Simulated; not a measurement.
MoSe2:

```
Mo Se
1.0
     1.66007    0.95844    6.85979
    -1.66007    0.95844    6.85979
     0.00000   -1.91688    6.85979
Mo Se
1 2
Cartesian
  0.0000 0.0000 13.7215
  0.0000 0.0000 5.2079
  0.0000 0.0000 8.5167
```

Measurements of this composition are mostly on another form, of space group No. 194.

```yaml
Program: an electronic-structure code
Task: relaxation of cell and atoms
Functional: PBE
Potentials_or_basis: built-in PAW
Cutoff: "420 eV (not typed: the program's choice for these potentials)"
k_mesh: 7 × 7 × 7
Occupations: fermi-dirac, width 0.05 eV
Spin: no spin polarisation
```

At the start: volume 21.83 Å³/atom.

Where does the relaxation end?

It ends after 9 steps and the volume is 23.88 Å³/atom (+9.4 %); space group R3m (No. 160, to 0.05 Å).

Step by step:
```csv
step,energy change (eV),largest force (eV/Å),volume (Å³)
1,0.0000,0.2197,65.49
2,-0.0029,0.2441,66.55
3,-0.0076,0.0424,67.52
4,-0.0096,0.0419,68.22
5,-0.0111,0.0656,69.52
6,-0.0120,0.0015,70.72
7,-0.0120,0.0079,71.49
8,-0.0120,0.0006,71.65
9,-0.0130,0.0002,71.65
```

Final structure:
```cif
data_structure
_symmetry_space_group_name_H-M 'P 1'
_symmetry_Int_Tables_number 1
_cell_length_a 7.7434
_cell_length_b 7.7434
_cell_length_c 7.7434
_cell_angle_alpha 24.765
_cell_angle_beta 24.765
_cell_angle_gamma 24.765
_cell_volume 71.65
loop_
_atom_site_label
_atom_site_type_symbol
_atom_site_fract_x
_atom_site_fract_y
_atom_site_fract_z
_atom_site_occupancy
Mo1 Mo 0.66678 0.66678 0.66678 1
Se1 Se 0.25931 0.25931 0.25931 1
Se2 Se 0.40758 0.40758 0.40758 1
```

Caveat: the plane-wave basis is chosen anew once the cell has moved, so the energies of steps on either side of that aren't comparable.

The PBE cell relaxation behind this (3 atoms in its input) took 35 s of wall time on 2 threads of Arm Neoverse V2, with a peak memory of 0.37 GiB. Launch command: `dft run input.yaml --threads 2 --pin off --max-ram 5632MiB --backend cpu --events-out ev --progress --plain --runs-dir out`. The host was shared, and the program was a development build.
